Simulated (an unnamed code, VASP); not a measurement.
## One calculation of MgZnO2, two programs

```xyz
4
Lattice="1.5012 0.8667 4.8796 -1.5012 0.8667 4.8796 0.0000 -1.7335 4.8796" Properties=species:S:1:pos:R:3 pbc="T T T"
Zn    0.0000    0.0000    7.3194
Mg    0.0000    0.0000    0.0000
O     0.0000    0.0000   10.9365
O     0.0000    0.0000    3.7024
```

Change from the starting cell: volume scaled by 0.96.

Alike in both runs: task single point; functional PBE; k mesh 10 × 10 × 10; occupations fermi-dirac, width 0.05 eV; no spin polarisation.

```csv
,VASP,unnamed code
version,VASP 6.6.1,unnamed code
potentials or method,"VASP PAW PBE potentials, release 64 (Zn, Mg, O)",unnamed-code PAW
plane-wave cutoff (eV),520,420
valence electrons in the cell,26,34
```

The unnamed code gave:

```
gap on the k mesh at the Fermi level (eV)       : 2.66
least direct gap on the mesh (eV)               : 3.00
pressure (GPa)                                  : 6.3
largest component of the traceless stress (GPa) : 0.23
rms of the force components (eV/Å)              : 0.020
```

Question: What did VASP give for the same quantities?

Answer: gap on the k mesh at the Fermi level (eV): 2.64; least direct gap on the mesh (eV): 2.98; pressure (GPa): 6.5; largest component of the traceless stress (GPa): 0.22; rms of the force components (eV/Å): 0.010.

Atom by atom the forces differ by 0.031 eV/Å (rms over components). With one functional, cell and mesh, what is left measures potentials, basis and numerics. The two sets of potentials don't hold the same shells in valence.

Caveats: the pressure holds a Pulay correction of +0.7 GPa for the finite cutoff (unnamed code). A k mesh can miss the band edges.

Time and hardware:

|  | VASP | unnamed code |
| --- | --- | --- |
| wall time | not given | 2.1 s |
| run on | 1 core | 2 threads |
| processor | AMD EPYC 7R43 (Zen 3) | Arm Neoverse V2 |
| launch command | `mpirun -np 1 vasp_std > vasp.out` | `dft run input.yaml --threads 2 --pin off --max-ram 5120MiB --backend cpu --events-out ev --progress --plain --runs-dir out` |

Each run was timed once on a shared host, so it is rough. A time includes anything else that the run computed. The unnamed code was a development build. These times show the scale of the cost.
